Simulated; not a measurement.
A relaxation computed with an electronic-structure code, from input to last step.

```yaml
crystal:
  lattice:
    - [0.0, 0.0, 6.9050500627]
    - [-4.2062756591, 7.2854831521, 0.0]
    - [-4.2062756591, -7.2854831521, 0.0]
  atoms:
    - { symbol: Bi, position: [0.5001684392, 0.8333333333, 0.1666666667] }
    - { symbol: In, position: [0.5001684392, 0.3333333333, 0.1666666667] }
    - { symbol: In, position: [0.5001684392, 0.8333333333, 0.6666666667] }
    - { symbol: In, position: [0.5001684392, 0.3333333333, 0.6666666667] }
    - { symbol: In, position: [0.0001684392, 0.1666666667, 0.3333333333] }
    - { symbol: In, position: [0.0001684392, 0.6666666667, 0.3333333333] }
    - { symbol: In, position: [0.0001684392, 0.1666666667, 0.8333333333] }
    - { symbol: In, position: [0.0001684392, 0.6666666667, 0.8333333333] }
    - { symbol: P, position: [0.8748325608, 0.8333333333, 0.1666666667] }
    - { symbol: P, position: [0.8748325608, 0.3333333333, 0.1666666667] }
    - { symbol: P, position: [0.8748325608, 0.8333333333, 0.6666666667] }
    - { symbol: P, position: [0.8748325608, 0.3333333333, 0.6666666667] }
    - { symbol: P, position: [0.3748325608, 0.1666666667, 0.3333333333] }
    - { symbol: P, position: [0.3748325608, 0.6666666667, 0.3333333333] }
    - { symbol: P, position: [0.3748325608, 0.1666666667, 0.8333333333] }
    - { symbol: P, position: [0.3748325608, 0.6666666667, 0.8333333333] }
  host:
    lattice:
      - [4.2062756591, 0.0, 0.0]
      - [-2.1031378295, 3.6427415761, 0.0]
      - [0.0, 0.0, 6.9050500627]
    atoms:
      - { symbol: In, position: [0.6666666667, 0.3333333333, 0.5001684392] }
      - { symbol: In, position: [0.3333333333, 0.6666666667, 0.0001684392] }
      - { symbol: P, position: [0.6666666667, 0.3333333333, 0.8748325608] }
      - { symbol: P, position: [0.3333333333, 0.6666666667, 0.3748325608] }
basis:
  ecutwfc: 420
  xc_grid: 2
kpoints:
  mp_grid: { grid: [4, 4, 4], shift: [0.0, 0.0, 0.0] }
hamiltonian:
  xc: pbe
scf:
  occupations: { method: gaussian, width: 0.01 }
output:
  forces: true
  stress: false
  eigenvalues: true
  charged_corrections:
    defect_position: [0.50016844, 0.83333333, 0.16666667]
    epsilon: [[13.8952, 0.0, 0.0], [0.0, 13.8952, 0.0], [0.0, 0.0, 14.9082]]
  write_density: true
  write_potential: true
  elf: true
  volumetric_format: npy
relax:
  adjacent_minimum: "off"
  f_tol: 0.025
  max_steps: 45
```

```bash
dft run input.yaml --threads 4 --pin off --max-ram 8192MiB --backend cpu --events-out ev --progress --plain --runs-dir out
```

Method: DFT PBE, scalar-relativistic, plane waves, PAW.

The cell holds a point defect: Bi on a In site (b), neutral.

Of 4 frames 4 are shown, positions in Å and forces in eV/Å; the SCF threshold varies from step to step.

```xyz
16
Lattice="0.0000 0.0000 6.9051 -4.2063 7.2855 0.0000 -4.2063 -7.2855 0.0000" Properties=species:S:1:pos:R:3:forces:R:3 pbc="T T T" step=1 free_energy_over_end_meV_per_atom=34.22
Bi   -4.2063    4.8570    3.4537    0.0000    0.0000   -0.1242
In   -2.1031    1.2142    3.4537   -0.0539   -0.0311   -0.0163
In   -6.3094    1.2142    3.4537    0.0539   -0.0311   -0.0163
In   -4.2063   -2.4285    3.4537    0.0000    0.0622   -0.0163
In   -2.1031   -1.2142    0.0012   -0.0895    0.0517    0.0559
In   -4.2063    2.4285    0.0012    0.0000   -0.1033    0.0559
In   -4.2063   -4.8570    0.0012    0.0000    0.0000   -0.0196
In   -6.3094   -1.2142    0.0012    0.0895    0.0517    0.0559
P    -4.2063    4.8570    6.0408    0.0000    0.0000    1.7700
P    -2.1031    1.2142    6.0408    0.0125    0.0072   -0.0165
P    -6.3094    1.2142    6.0408   -0.0125    0.0072   -0.0165
P    -4.2063   -2.4285    6.0408    0.0000   -0.0144   -0.0165
P    -2.1031   -1.2142    2.5882   -1.3410    0.7743   -0.5541
P    -4.2063    2.4285    2.5882    0.0000   -1.5485   -0.5541
P    -4.2063   -4.8570    2.5882    0.0000    0.0000   -0.0328
P    -6.3094   -1.2142    2.5882    1.3410    0.7743   -0.5541
16
Lattice="0.0000 0.0000 6.9051 -4.2063 7.2855 0.0000 -4.2063 -7.2855 0.0000" Properties=species:S:1:pos:R:3:forces:R:3 pbc="T T T" step=2 free_energy_over_end_meV_per_atom=0.62
Bi   -4.2063    4.8570    3.4464    0.0000    0.0000   -0.0952
In   -2.0958    1.2185    3.4594    0.0758    0.0438    0.1015
In   -6.3167    1.2185    3.4594   -0.0758    0.0438    0.1015
In   -4.2063   -2.4369    3.4594    0.0000   -0.0876    0.1015
In   -2.1391   -1.1935   -0.0015   -0.0006    0.0003   -0.0747
In   -4.2063    2.3870   -0.0015    0.0000   -0.0007   -0.0747
In   -4.2063   -4.8570   -0.0022    0.0000    0.0000    0.0277
In   -6.2734   -1.1935   -0.0015    0.0006    0.0003   -0.0747
P    -4.2063    4.8570    6.2356    0.0000    0.0000    0.1028
P    -2.0971    1.2177    6.0356    0.0455    0.0263   -0.1116
P    -6.3154    1.2177    6.0356   -0.0455    0.0263   -0.1116
P    -4.2063   -2.4355    6.0356    0.0000   -0.0525   -0.1116
P    -2.2439   -1.1330    2.5311    0.1233   -0.0712    0.0766
P    -4.2063    2.2660    2.5311    0.0000    0.1424    0.0766
P    -4.2063   -4.8570    2.5818    0.0000    0.0000   -0.0110
P    -6.1687   -1.1330    2.5311   -0.1233   -0.0712    0.0766
16
Lattice="0.0000 0.0000 6.9051 -4.2063 7.2855 0.0000 -4.2063 -7.2855 0.0000" Properties=species:S:1:pos:R:3:forces:R:3 pbc="T T T" step=3 free_energy_over_end_meV_per_atom=0.03
Bi   -4.2063    4.8570    3.4607    0.0000    0.0000   -0.0288
In   -2.0892    1.2223    3.4585   -0.0080   -0.0046    0.0125
In   -6.3234    1.2223    3.4585    0.0080   -0.0046    0.0125
In   -4.2063   -2.4446    3.4585    0.0000    0.0092    0.0125
In   -2.1448   -1.1902   -0.0047    0.0153   -0.0088   -0.0259
In   -4.2063    2.3804   -0.0047    0.0000    0.0177   -0.0259
In   -4.2063   -4.8570   -0.0062    0.0000    0.0000    0.0253
In   -6.2677   -1.1902   -0.0047   -0.0153   -0.0088   -0.0259
P    -4.2063    4.8570    6.2605    0.0000    0.0000    0.0473
P    -2.0918    1.2208    6.0225    0.0027    0.0015    0.0014
P    -6.3208    1.2208    6.0225   -0.0027    0.0015    0.0014
P    -4.2063   -2.4416    6.0225    0.0000   -0.0031    0.0014
P    -2.2297   -1.1412    2.5393    0.0074   -0.0043    0.0026
P    -4.2063    2.2823    2.5393    0.0000    0.0086    0.0026
P    -4.2063   -4.8570    2.5737    0.0000    0.0000   -0.0156
P    -6.1828   -1.1412    2.5393   -0.0074   -0.0043    0.0026
16
Lattice="0.0000 0.0000 6.9051 -4.2063 7.2855 0.0000 -4.2063 -7.2855 0.0000" Properties=species:S:1:pos:R:3:forces:R:3 pbc="T T T" step=4 free_energy_over_end_meV_per_atom=0.00
Bi   -4.2063    4.8570    3.4565    0.0000    0.0000    0.0074
In   -2.0906    1.2215    3.4603   -0.0033   -0.0019   -0.0007
In   -6.3219    1.2215    3.4603    0.0033   -0.0019   -0.0007
In   -4.2063   -2.4429    3.4603    0.0000    0.0038   -0.0007
In   -2.1440   -1.1907   -0.0085    0.0002   -0.0001   -0.0087
In   -4.2063    2.3813   -0.0085    0.0000    0.0002   -0.0087
In   -4.2063   -4.8570    0.0002    0.0000    0.0000    0.0134
In   -6.2686   -1.1907   -0.0085   -0.0002   -0.0001   -0.0087
P    -4.2063    4.8570    6.2643    0.0000    0.0000    0.0066
P    -2.0900    1.2218    6.0233   -0.0049   -0.0028    0.0029
P    -6.3226    1.2218    6.0233    0.0049   -0.0028    0.0029
P    -4.2063   -2.4437    6.0233    0.0000    0.0057    0.0029
P    -2.2290   -1.1416    2.5373   -0.0016    0.0009    0.0011
P    -4.2063    2.2832    2.5373    0.0000   -0.0018    0.0011
P    -4.2063   -4.8570    2.5776    0.0000    0.0000   -0.0111
P    -6.1836   -1.1416    2.5373    0.0016    0.0009    0.0011
```

It took 82 s on 4 threads of Arm Neoverse V1, on a shared host, peak memory 1.3 GiB.

Spin–orbit coupling is left out, which can shift energies with elements as heavy as these.